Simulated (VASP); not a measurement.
TaS2, 6 atoms in the cell. It takes space group P6_3/mmc (No. 194, hexagonal). Conventional cell: a = 3.314 Å, b = 3.314 Å, c = 12.097 Å, α = 90.00°, β = 90.00°, γ = 120.00°. Around Ta (site symmetry -6m2) lie 6 S at 2.47 Å. S (site symmetry 3m) has 3 Ta at 2.47 Å as nearest neighbours. 

```yaml
Program: VASP 6.6.1
Task: single point
Functional: PBEsol
Potentials_or_basis: VASP PAW PBE potentials, release 64 (Ta_pv, S)
Cutoff: 450 eV
k_mesh: 11 × 11 × 3
Occupations: gaussian, width 0.05 eV
Spin: collinear spin, ferromagnetic start
Starting_moments: "[1.0, 1.0, 0.0, 0.0, 0.0, 0.0] μB"
Hubbard_terms: Ta d U = 2 eV
Further_INCAR_settings: ALGO = Normal; EDIFF = 1e-06
```

Potentials or basis: VASP PAW PBE potentials, release 64 (Ta_pv, S).

The run is started by

```bash
$ cat potpaw_PBE.64/Ta_pv/POTCAR potpaw_PBE.64/S/POTCAR > POTCAR
$ mpirun -np 1 vasp_std > vasp.out
```

Hardware: 1 thread of Intel(R) Xeon(R) 6975P-C (Granite Rapids), on a shared host.

Q: How long does it take, and how much memory?

A: Run time: 2 min on 1 thread of Intel(R) Xeon(R) 6975P-C (Granite Rapids), on a shared host, peak memory 0.31 GiB. Counts: scf iterations 24, k points 32.
